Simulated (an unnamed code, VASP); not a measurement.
One calculation of C (a cell with a defect), two programs

```xyz
17
Lattice="-4.9335 0.0000 0.0000 0.0000 -4.2771 0.0000 0.0000 0.0000 8.1499" Properties=species:S:1:pos:R:3 pbc="T T T"
C    -2.6903   -0.8427    1.8081
C    -2.2252   -3.3816    6.3749
C    -2.7048   -2.2568    1.7396
C    -2.2251   -1.9468    6.3740
C    -1.4916   -2.9868    2.0132
C    -0.9916   -1.2429    6.3790
C    -1.4425   -4.4289    1.8839
C    -0.9920    0.1920    6.3789
C    -0.2106   -0.8109    1.8881
C     0.2415   -3.3809    6.3775
C    -0.1634   -2.2540    2.0211
C     0.2413   -1.9462    6.3796
C    -3.8830   -2.9828    1.7438
C    -3.4589   -1.2432    6.3730
C    -3.8963   -4.3965    1.8109
C    -3.4588    0.1926    6.3723
C    -0.8323   -2.6234    3.3464
```

Alike in both runs: functional PBE; k mesh 2 × 3 × 2; occupations gaussian, width 0.05 eV; collinear spin.

The unnamed code relaxed the structure, and its values are those at the end. VASP's run is a single point on that final structure, the one shown.

|  | VASP | unnamed code |
| --- | --- | --- |
| version | VASP 6.6.1 | unnamed code |
| potentials or method | VASP PAW PBE potentials, release 64 (C) | scalar-relativistic, plane waves, PAW |
| plane-wave cutoff (eV) | 520 | 420 |
| valence electrons in the cell | 68 | 68 |

|  | VASP | unnamed code | unnamed code less VASP |
| --- | --- | --- | --- |
| rms of the force components (eV/Å) | 0.017 | 0.009 | -0.0083 |
| net moment per atom (μB) | 0.00 | 0.00 | 0.000 |

The unnamed code warned: «seeded_moment_not_kept».

Caveats: the k mesh is coarse (spacing up to 0.64 Å⁻¹), so the values aren't converged.

How long it took:

|  | unnamed code | VASP |
| --- | --- | --- |
| wall time | 283 s | not given |
| run on | 1 thread | 1 core |
| processor | Arm Neoverse V1 | Intel Xeon 6975P-C (Granite Rapids) |
| launch command | `dft run input.yaml --threads 1 --pin off --max-ram 3072MiB --backend cpu --events-out ev --progress --plain --runs-dir out` | `mpirun -np 1 vasp_std > vasp.out` |

Each time is that of a single run on a host shared with other jobs, which can slow it. The unnamed code's time covers its whole relaxation, of 20 steps. The unnamed code was a development build. These times show the scale of the cost.
